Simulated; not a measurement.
# Two inputs for SnCl₄

This input was run with an electronic-structure code:

```yaml
crystal:
  lattice:
    - [9.9676988343, 0.0, 0.0]
    - [0.0, 6.78739399, 0.0]
    - [-2.2679064968, 0.0, 9.8305812528]
  atoms:
    - { symbol: Sn, position: [0.25190975, 0.92408612, 0.12885938] }
    - { symbol: Sn, position: [0.74809025, 0.42408612, 0.37114062] }
    - { symbol: Sn, position: [0.74809025, 0.07591388, 0.87114062] }
    - { symbol: Sn, position: [0.25190975, 0.57591388, 0.62885938] }
    - { symbol: Cl, position: [0.3085503, 0.0837502, 0.94832572] }
    - { symbol: Cl, position: [0.6914497, 0.5837502, 0.55167428] }
    - { symbol: Cl, position: [0.6914497, 0.9162498, 0.05167428] }
    - { symbol: Cl, position: [0.3085503, 0.4162498, 0.44832572] }
    - { symbol: Cl, position: [0.43787406, 0.57280507, 0.81120469] }
    - { symbol: Cl, position: [0.56212594, 0.07280507, 0.68879531] }
    - { symbol: Cl, position: [0.56212594, 0.42719493, 0.18879531] }
    - { symbol: Cl, position: [0.43787406, 0.92719493, 0.31120469] }
    - { symbol: Cl, position: [0.18940028, 0.89517298, 0.56954132] }
    - { symbol: Cl, position: [0.81059972, 0.39517298, 0.93045868] }
    - { symbol: Cl, position: [0.81059972, 0.10482702, 0.43045868] }
    - { symbol: Cl, position: [0.18940028, 0.60482702, 0.06954132] }
    - { symbol: Cl, position: [0.07110489, 0.41560919, 0.68909001] }
    - { symbol: Cl, position: [0.92889511, 0.91560919, 0.81090999] }
    - { symbol: Cl, position: [0.92889511, 0.58439081, 0.31090999] }
    - { symbol: Cl, position: [0.07110489, 0.08439081, 0.18909001] }
kpoints:
  mp_grid: { grid: [3, 4, 3] }
scf:
  occupations: { method: fermi_dirac, width: 0.02 }
hamiltonian:
  xc: pbe
  pseudopotentials: { kind: paw }
output:
  forces: true
  stress: true
  populations: true
  efg:
    quadrupole_moments_barn: { Sn: -0.132, Cl: -0.08112 }
    contact_densities: true
total_charge: -1
```

The quadrupole moment typed for Sn is that of the 23.9 keV Mössbauer state of ¹¹⁹Sn; the ground state has I = 1/2 and no quadrupole moment.

It converged. Of its output the block on the nuclei alone is shown, without the SCF iterations, energies, forces and stress (one atom of each set):

```
--- PAW observables at the nuclei: V_zz in 10²¹ V/m², potentials from the cell's mean, atoms counted from 1 ---
  atom   1  Sn V_zz =    +0.578404   η = 0.7748   by run symmetry: allowed   C_q = -1.8461 MHz
            electrostatic potential = -8163.305577 V   contact ρ = 1236324.080150 e/Å³
  atom   5  Cl V_zz =   +22.640816   η = 0.0224   by run symmetry: allowed   C_q = -44.4093 MHz
            electrostatic potential = -1771.543369 V   contact ρ = 24097.577042 e/Å³
  atom   9  Cl V_zz =   +22.706110   η = 0.0090   by run symmetry: allowed   C_q = -44.5374 MHz
            electrostatic potential = -1771.530964 V   contact ρ = 24097.645104 e/Å³
  atom  13  Cl V_zz =   +22.633337   η = 0.0133   by run symmetry: allowed   C_q = -44.3947 MHz
            electrostatic potential = -1771.534038 V   contact ρ = 24097.645010 e/Å³
  atom  17  Cl V_zz =   +22.308196   η = 0.0171   by run symmetry: allowed   C_q = -43.7569 MHz
            electrostatic potential = -1771.507072 V   contact ρ = 24097.528589 e/Å³
```

(1) Can these gradients be trusted, and how do they compare with a run on standard settings?

## Answers

(1) Only as results of these settings. Against the standard input the change is `total_charge`: not typed → -1. A site carries the number of its first atom; V_zz in 10²¹ V/m².

```tsv
site	V_zz standard	η standard	V_zz here	η here
Sn	0.57	0.80	0.58	0.77
Cl5	25.5	0.02	22.6	0.02
Cl9	25.3	0.01	22.7	0.01
Cl13	25.5	0.01	22.6	0.01
Cl17	25.0	0.01	22.3	0.02
```

The largest change of V_zz is on Cl13, from 25.5 to 22.6. In per cent, |V_zz| changes by -11 to -10 on Cl (all sites that start above 2). The changed cell holds a charge of -1 on a uniform background, so it isn't the neutral crystal. It has an odd number of electrons and no spin polarisation, so the extra carrier is shared by both spins and spread out, where a real one carries spin and can localise. At these positions the changed run has forces up to 0.8 eV/Å, so its atoms aren't at their own equilibrium. The gap no longer holds the Fermi energy in the changed run, so its gradients also hang on the k-mesh and the smearing. SCF iterations: 6 and 9.

On the reference run: The largest force is 0.3 eV/Å, so the atoms aren't at the calculated equilibrium and relaxing them would move these values. Without spin–orbit coupling (the program notes it for Sn) the gradients can shift by some per cent, and by up to a factor of two, as the program warns.

Cost: of two timed runs behind this (inputs of 20 atoms), the shorter took 1.9 min of wall time and the longer 2 min, on one thread of Arm Neoverse V1. Launch command: `dft run input.yaml --threads 1 --pin off --max-ram 3072MiB --backend cpu --events-out ev --progress --plain --runs-dir out`. The hosts were shared, so the times are rough. The program was a development build.
